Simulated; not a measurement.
# NiH: the change of pressure with volume per atom

Results calculated with an electronic-structure code, not measured. Periodic Kohn-Sham DFT of a crystal at fixed atoms; pressure and stress are positive in compression; the energy is the free energy less that of spherical unpolarised free atoms; site moments are those in the method's own spheres, positive along +z.

Cell of the first row (space group Fm-3m, No. 225):
```
CELL_PARAMETERS angstrom
0.00000 1.80150 1.80150
1.80150 0.00000 1.80150
1.80150 1.80150 0.00000
ATOMIC_POSITIONS crystal
Ni 0.00000 0.00000 0.00000
H 0.50000 0.50000 0.50000
```

Settings of every row: method frozen-core PAW; functional LDA; relativity scalar; k mesh 15x15x15; filling fermi-dirac; smearing width 0.05 eV; wave cutoff 420 eV; paw set soft_2.

Atom start moment: 0 on all atoms.

Limits: PAW files made with PBE; the cell comes from a prototype or a list of computed structures and needn't be the stable phase.

| row | volume per atom (Å³) | pressure (GPa) |
| --- | --- | --- |
| 1 | 5.846 | 6.932 |
| 2 | 6.092 | -3.317 |
| 3 | 6.216 | ? |
| 4 | 6.34 | -11.598 |
| 5 | 6.589 | -18.196 |

Question: what pressure should row 3 give?

Worked fit of pressure. Take u = (V_r/V)^(2/3) − 1 with V_r = 6.216 Å³ an atom, which is twice the finite (Eulerian) strain; such expansions in the strain, on which the Birch-Murnaghan equation of state is built, carry the rest volume and the bulk modulus. The shown rows have u = 0.04176, 0.01352, -0.01308, -0.03811. Least squares give pressure = −7.6912 + 311.175 × u + 933.21 × u² GPa; a straight line predicts inner rows, each left out in turn, worse (root mean square 0.94 against 0.008 GPa). The rows lie off it by 0.001, -0.003, 0.004, -0.001. The pressure vanishes at u = 0.0231, or V = 6.007 Å³ an atom, and there the bulk modulus at fixed shape and fractions is B = −V dP/dV = (2/3)(1 + u) dP/du = 242 GPa. The withheld row has u = 0, so the fit gives −7.6912 + 311.175 × (0) + 933.21 × (0)² = -7.691 GPa.

The calculation gave -7.691 GPa. The fit meets it to the printed digit.

Cost: 5 timed runs behind this (inputs of 2 atoms) needed 3.5 to 23 s of wall time each (median 3.5 s), on one thread (processor not recorded). The program was a development build.
